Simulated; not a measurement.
The system is TiRu.

```
Ru Ti
1.0
     3.06700    0.00000    0.00000
     0.00000    3.06700    0.00000
     0.00000    0.00000    3.06700
Ru Ti
1 1
Direct
  0.00000 0.00000 0.00000
  0.50000 0.50000 0.50000
```

```yaml
Program: an electronic-structure code
Task: single point
Functional: PBE
Potentials_or_basis: all-electron LAPW, scalar-relativistic
Cutoff: 270 eV (chosen from the basis error)
Basis_error_allowed: 0.001 eV/atom
k_mesh: 9 × 9 × 9
Occupations: fermi-dirac, width 0.05 eV
Spin: no spin polarisation
```

On this cell: pressure 3.2 GPa; largest force zero by symmetry; band gap on the k mesh none (metal or under the smearing width).

The same run follows on a disturbed copy (atoms moved at random, drawn with an rms of 0.05 Å):

```
Ru Ti
1.0
     3.06700    0.00000    0.00000
     0.00000    3.06700    0.00000
     0.00000    0.00000    3.06700
Ru Ti
1 1
Direct
  0.98880 0.01720 0.99816
  0.48661 0.48648 0.50105
```

Question: What does the disturbed cell give?

Answer: The energy (extrapolated to zero smearing) moves by +13.3 meV/atom; pressure 3.7 GPa; largest force 0.568 eV/Å; band gap on the k mesh none (metal or under the smearing width).

Forces on the atoms (eV/Å):
```
Ru  -0.040 -0.564  0.053
Ti   0.040  0.564 -0.053
```

Stress tensor (GPa, compression positive):
```
 3.82  0.03  0.00
 0.03  3.56 -0.03
 0.00 -0.03  3.82
```

Run times: of two timed runs behind this (PBE single point; inputs of 2 atoms), the shorter took 20 s of wall time and the longer 4.2 min, on one thread of Intel Xeon at 2.5 GHz (Skylake/Cascade Lake). Launch command: `dft run input.yaml --threads 1 --pin off --max-ram 3072MiB --backend cpu --events-out ev --progress --plain --runs-dir out`. The hosts were shared, and the program was a development build.
